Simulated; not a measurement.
Crystal: HfW2.

```
CELL_PARAMETERS angstrom
0.00000 2.37353 6.90096
1.61820 0.00000 6.90096
1.61820 2.37353 0.00000
ATOMIC_POSITIONS crystal
W 0.67328 0.67328 0.32672
W 0.32672 0.32672 0.67328
Hf 0.00000 0.00000 0.00000
```

The cell comes from a database or a generator and needn't be the stable form of this composition.

| Property | Result |
| --- | --- |
| Program | unnamed code |
| Task | relaxation of cell and atoms |
| Functional | LDA |
| Potentials or basis | built-in PAW |
| Cutoff | 420 eV (not typed: the program's choice for these potentials) |
| k mesh | 10 × 10 × 10 |
| Occupations | fermi-dirac, width 0.05 eV |
| Spin | no spin polarisation |

At the start: volume 17.67 Å³/atom.

Q: How do energy, volume and symmetry change on relaxing?

A: It ends after 6 steps and the volume is 16.65 Å³/atom (-5.8 %); space group Fmmm (No. 69, to 0.05 Å).

The path:
```tsv
step	energy change (eV)	largest force (eV/Å)	volume (Å³)
1	0.0000	0.2690	53.01
2	-0.1227	0.0364	50.30
3	-0.1245	0.0554	49.95
4	-0.1247	0.0283	49.94
5	-0.1248	0.0019	49.96
6	-0.1241	0.0019	49.96
```

Final structure:
```yaml
crystal:
  lattice:
    - [0.00000, 2.31176, 6.78835]
    - [1.59172, 0.00000, 6.78835]
    - [1.59172, 2.31176, 0.00000]
  atoms:
    - { symbol: W, position: [0.67277, 0.67277, 0.32723] }
    - { symbol: W, position: [0.32723, 0.32723, 0.67277] }
    - { symbol: Hf, position: [0.00000, 0.00000, 0.00000] }
```

Caveat: the plane-wave basis is chosen anew once the cell has moved, so the energies of steps on either side of that aren't comparable; the PAW data sets come from PBE, with cores solved anew for the run's functional, which leaves a small shift of forces and pressure.

Cost: the LDA cell relaxation behind this (3 atoms in its input) took 46 s (wall time) on 2 threads of Arm Neoverse V2, with a peak memory of 0.52 GiB. Launch command: `dft run input.yaml --threads 2 --pin off --max-ram 5632MiB --backend cpu --events-out ev --progress --plain --runs-dir out`. The host was shared with other jobs. The program was a development build.
